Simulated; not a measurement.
## What strain does to KOH (P2_1)

KOH (P2_1) from a database of computed structures, relaxed with r2SCAN in a PAW code. The symmetry is P2_1 (No. 4, monoclinic); a = 3.922 Å, b = 3.965 Å, c = 5.591 Å, β = 110.4° in the conventional setting, 13.58 Å³ an atom. K is surrounded by 5 O at 2.67–2.87 Å and 4 H at 2.67–2.73 Å; H is surrounded by 1 O at 0.97 Å and 4 K at 2.67–2.73 Å; O is surrounded by 1 H at 0.97 Å and 5 K at 2.67–2.87 Å.

The axes x, y and z are those of this cell:
```
CELL_PARAMETERS angstrom
3.92197 0.00000 -0.02362
0.00000 3.96549 0.00000
-1.92005 0.00000 5.25110
ATOMIC_POSITIONS crystal
K 0.14035 0.23864 0.27958
K 0.85965 0.73864 0.72042
H 0.46567 0.10272 0.93191
H 0.53433 0.60272 0.06809
O 0.39321 0.25922 0.78896
O 0.60679 0.75922 0.21104
```

Unstrained: The PBE gap is indirect, 3.956 eV (B to Γ), below the direct gap of 3.979 eV at Γ. The r2SCAN gap is indirect, 4.563 eV (B to Γ), below the direct gap of 4.582 eV at Γ. Least and direct gap differ so little that the kind isn't settled. HSE06 gives an indirect gap of 5.603 eV, from B to Γ; the least direct gap is 5.624 eV at Γ. Meshes: PBE 8×6×6, r2SCAN 8×6×6, HSE06 4×4×4. Strains are changes of length per length. After each strain the atoms were relaxed again with r2SCAN within the symmetry that the strain leaves, so tilts or polar shifts that break it weren't tested; points keep the names that they have in the unstrained zone. No spin polarisation and no zero-point or thermal motion.

Changes of the least gap in eV (an overlap counts as a negative gap):
```tsv
strain	volume change (%)	space group	PBE	r2SCAN	HSE06	energy rise, r2SCAN (meV/atom)
uniaxial -2.47 % along x	-2.5	P2_1	+0.091	+0.096	+0.106	1.7
biaxial -1.33 % in x and y, z held	-2.6	P2_1	+0.114	+0.118	+0.127	1.3
isotropic +0.32 % on every length	+1.0	P2_1	-0.043	-0.044	-0.046	0.1
```

Uniaxial -2.47 % along x, other directions held. HSE06: the gap goes from 5.603 to 5.709 eV (+0.106 eV). Stress change with r2SCAN, compression positive: xx +1.63, yy +0.62, zz +0.27 GPa.

Biaxial -1.33 % in x and y, z held. HSE06: the gap goes from 5.603 to 5.730 eV (+0.127 eV). Stress change with r2SCAN, compression positive: xx +1.23, yy +1.12, zz +0.50 GPa.

Isotropic +0.32 % on every length. HSE06: the gap goes from 5.603 to 5.557 eV (-0.046 eV). Stress change with r2SCAN, compression positive: xx -0.30, yy -0.31, zz -0.24 GPa. For HSE06, dE_g/d ln V = -4.9 eV over this step.

The meshes of the hybrids are coarse, so their gaps aren't converged to the digits shown.

Wall times with 6 atoms in the input: PBE single point (4 runs), 6.6 to 8.6 s each; r2SCAN single point (4 runs), 15 s each; HSE06 single point (4 runs), 59 to 85 s each. They ran on 4 threads of Arm Neoverse V1. Launch command: `dft run input.yaml --threads 4 --pin off --max-ram 4608MiB --backend cpu --events-out ev --progress --plain --runs-dir out`. The times give a sense of scale, and aren't a controlled comparison. The hosts were shared, so the times are rough. The program was a development build.
